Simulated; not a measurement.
BeF2 with a Be vacancy: gradients before and after relaxing the atoms

Start: a supercell of BeF2 (space group I-43m) built from a structure deposited in the COD, with all atoms left at the host's positions.

```cif
data_Be11F24
_symmetry_space_group_name_H-M 'P-4'
_symmetry_Int_Tables_number 81
_cell_length_a 8.5297
_cell_length_b 8.5297
_cell_length_c 8.5297
_cell_angle_alpha 90.000
_cell_angle_beta 90.000
_cell_angle_gamma 90.000
loop_
_atom_site_label
_atom_site_type_symbol
_atom_site_symmetry_multiplicity
_atom_site_Wyckoff_symbol
_atom_site_fract_x
_atom_site_fract_y
_atom_site_fract_z
Be1 Be 1 b 0.0000 0.0000 0.5000
Be2 Be 4 h 0.0000 0.2500 0.7500
Be3 Be 4 h 0.5000 0.7500 0.2500
Be4 Be 1 a 0.0000 0.0000 0.0000
Be5 Be 1 d 0.5000 0.5000 0.5000
F12 F 4 h 0.9671 0.1454 0.8954
F13 F 4 h 0.4671 0.6454 0.3954
F16 F 4 h 0.4671 0.3546 0.1046
F17 F 4 h 0.9671 0.8546 0.6046
F20 F 4 h 0.3546 0.1454 0.2829
F21 F 4 h 0.8546 0.6454 0.7829
```

One atom of each set is listed.

All values are calculated (DFT, PBE, plane waves and PAW, scalar-relativistic, 420 eV cutoff, Γ-centred 2×2×2 k-points, Fermi–Dirac smearing 0.01 eV, cell charge -2), not measured.

The largest force at the start is 3.6 eV/Å. Relaxing the ions at fixed cell moves them by 0.884 Å at most (atom 28, F) and 0.537 Å rms.

```json
{"site": "Be1", "moved (Å)": "0.000", "first shell before": "4 F at 1.55 Å", "first shell after": "4 F at 1.57 Å", "V_zz before (10²¹ V/m²)": "-0.052", "η before": "0.00"}
{"site": "Be2", "moved (Å)": "0.416", "first shell before": "4 F at 1.55 Å", "first shell after": "4 F at 1.54–1.60 Å", "V_zz before (10²¹ V/m²)": "0.13", "η before": "0.26"}
{"site": "Be3", "moved (Å)": "0.428", "first shell before": "4 F at 1.55 Å", "first shell after": "4 F at 1.44–1.63 Å", "V_zz before (10²¹ V/m²)": "-0.55", "η before": "0.17"}
{"site": "Be4", "moved (Å)": "0.000", "first shell before": "4 F at 1.55 Å", "first shell after": "4 F at 1.58 Å", "V_zz before (10²¹ V/m²)": "-0.050", "η before": "0.00"}
{"site": "F12", "moved (Å)": "0.438", "first shell before": "2 Be at 1.55 Å, angle 152°", "first shell after": "2 Be at 1.58–1.59 Å, angle 159°", "V_zz before (10²¹ V/m²)": "11.13", "η before": "0.10"}
{"site": "F13", "moved (Å)": "0.740", "first shell before": "2 Be at 1.55 Å, angle 152°", "first shell after": "2 Be at 1.56–1.60 Å, angle 157°", "V_zz before (10²¹ V/m²)": "11.02", "η before": "0.13"}
{"site": "F16", "moved (Å)": "0.884", "first shell before": "1 Be at 1.55 Å", "first shell after": "1 Be at 1.44 Å", "V_zz before (10²¹ V/m²)": "6.37", "η before": "0.09"}
{"site": "F17", "moved (Å)": "0.465", "first shell before": "2 Be at 1.55 Å, angle 152°", "first shell after": "2 Be at 1.57–1.60 Å, angle 141°", "V_zz before (10²¹ V/m²)": "10.92", "η before": "0.11"}
{"site": "F20", "moved (Å)": "0.512", "first shell before": "2 Be at 1.55 Å, angle 152°", "first shell after": "2 Be at 1.54–1.63 Å, angle 142°", "V_zz before (10²¹ V/m²)": "10.87", "η before": "0.15"}
{"site": "F21", "moved (Å)": "0.414", "first shell before": "2 Be at 1.55 Å, angle 152°", "first shell after": "2 Be at 1.54–1.63 Å, angle 146°", "V_zz before (10²¹ V/m²)": "10.54", "η before": "0.09"}
```

Problem. What are V_zz and η after the relaxation?

Solution. 

| site | V_zz after | η after | change of V_zz |
| --- | --- | --- | --- |
| Be1 | -0.038 | 0.00 | +0.01 |
| Be2 | 0.22 | 0.24 | +0.09 |
| Be3 | -0.69 | 0.07 | -0.14 |
| Be4 | -0.059 | 0.00 | -0.01 |
| F12 | 12.19 | 0.05 | +1.06 |
| F13 | 11.25 | 0.09 | +0.23 |
| F16 | 5.42 | 0.21 | -0.95 |
| F17 | 10.55 | 0.21 | -0.37 |
| F20 | 10.11 | 0.22 | -0.76 |
| F21 | 10.95 | 0.15 | +0.41 |

The largest change of V_zz is on F12, from 11.13 to 12.19. The whole tensor moves most on F16, by 3.86 along its most changed direction. In per cent, |V_zz| changes by +25 on Be, -15 to +10 on F (all sites that start above 0.5). The table leaves out 1 of the 11 sites, with |V_zz| up to 0.07; their tensors move by 0.01 at most along any direction. The statements above cover all sites. The host's own positions weren't relaxed first, so part of the change far from the defect can be the host's relaxation.

The defect repeats with the cell of 35 atoms, so it feels its images: sites between two images don't show the values beside a lone defect, and zeros or small values of η there can come from the images' arrangement. Be and F carry a gradient in the pure host already, so the values there aren't the defect's effect alone. A uniform background compensates the cell's charge.
Before: The neighbours have not yet relaxed around the defect (largest force 3.6 eV/Å), so the values at and beside it are those of a strained start, not of the defect in a real crystal.

Cost: of two timed runs behind this (inputs of 35 atoms), the shorter needed 46 s of wall time and the longer 5 min, on one thread of Arm Neoverse V2. Launch command: `dft run input.yaml --threads 1 --pin off --max-ram 3072MiB --backend cpu --events-out ev --progress --plain --runs-dir out`. The machines were shared, and the program was a development build.
